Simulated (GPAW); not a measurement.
A run of GPAW 26.7.0:

run.py

```python
from ase import Atoms
from ase.calculators.mixing import SumCalculator
from ase.filters import FrechetCellFilter
from ase.io import write
from ase.optimize import BFGS
from dftd3.ase import DFTD3
from gpaw import GPAW, PW

atoms = Atoms(['Rb', 'Cl'],
              cell=[[3.93597051, 0.0, 0.0],
                    [0.0, 3.93597051, 0.0],
                    [0.0, 0.0, 3.93597051]],
              scaled_positions=[[0.0, 0.0, 0.0],
                                [0.5, 0.5, 0.5]],
              pbc=True)

calc = GPAW(mode=PW(600),
            xc='PBE',
            kpts={'size': (7, 7, 7), 'gamma': True},
            occupations={'name': 'fermi-dirac', 'width': 0.05},
            nbands=16,
            convergence={'density': 1e-05, 'forces': 0.0001},
            maxiter=150,
            txt='gpaw.txt')
atoms.calc = SumCalculator([calc, DFTD3(method='pbe', damping='d3bj')])
opt = BFGS(FrechetCellFilter(atoms), trajectory='relax.traj', logfile='-')
done = opt.run(fmax=0.02, steps=60)
calc.write('gs.gpw')
write('result.traj', atoms)
print('Converged:', done)
print('Cell:', atoms.cell.cellpar().round(4))
print('Volume:', round(atoms.get_volume(), 4))
print(atoms.get_scaled_positions().round(5))
```

Potentials or basis: GPAW PAW data sets (gpaw-data 1.2.1), pw.

The run is started by

```sh
$ OMP_NUM_THREADS=1 python run.py
```

Hardware: 1 thread of Arm Neoverse V2, on a shared host.

**Question.** Estimate the wall time of this run.

**Answer.** It took 25 s on 1 thread of Arm Neoverse V2 (shared host), peak memory 0.18 GiB. Counts: scf iterations 27, plane waves 2048, bands 16, k points 20, ion steps 3.
